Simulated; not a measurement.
HfSeS:

```
Hf Se S
1.0
     3.70204    0.00000    0.00000
    -1.85102    3.20606    0.00000
     0.00000    0.00000    6.28316
Hf Se S
1 1 1
Direct
  0.00000 0.00000 0.98812
  0.33333 0.66667 0.24248
  0.66667 0.33333 0.76939
```

The cell comes from a database or a generator and needn't be the stable form of this composition.

Base run:

* Program: an electronic-structure code
* Functional: PBEsol
* Potentials or basis: all-electron LAPW, scalar-relativistic
* Cutoff: 256 eV (chosen from the basis error)
* Basis error allowed: 0.002 eV/atom
* k mesh: 8 × 8 × 5
* Occupations: fermi-dirac, width 0.05 eV
* Spin: no spin polarisation

Its results: band gap on the k mesh 0.72 eV, indirect (least direct gap 1.55 eV); pressure -1.4 GPa; largest force 0.077 eV/Å.

**Question.** The run is repeated on the same cell with these changes: functional from PBEsol to LDA. What comes out?

**Answer.** Band gap on the k mesh 0.66 eV, indirect (least direct gap 1.48 eV); pressure -3.7 GPa; largest force 0.226 eV/Å.

LDA binds more tightly than PBEsol, so the same cell stands under less pressure.

Caveats: spin-orbit coupling is left out, which moves the levels of the heavy elements; this functional lacks dispersion, which binds the layers, so the pressure and a relaxed spacing across them are unreliable (some runs).

Wall-clock times with 3 atoms in the input: LDA band structure, 42 s; PBEsol band structure, 46 s. They ran on 2 threads of Arm Neoverse V2. Launch command: `dft run input.yaml --threads 2 --pin off --max-ram 6144MiB --backend cpu --events-out ev --progress --plain --runs-dir out`. Each time covers all that its run computed. The hosts were shared with other jobs. The program was a development build.
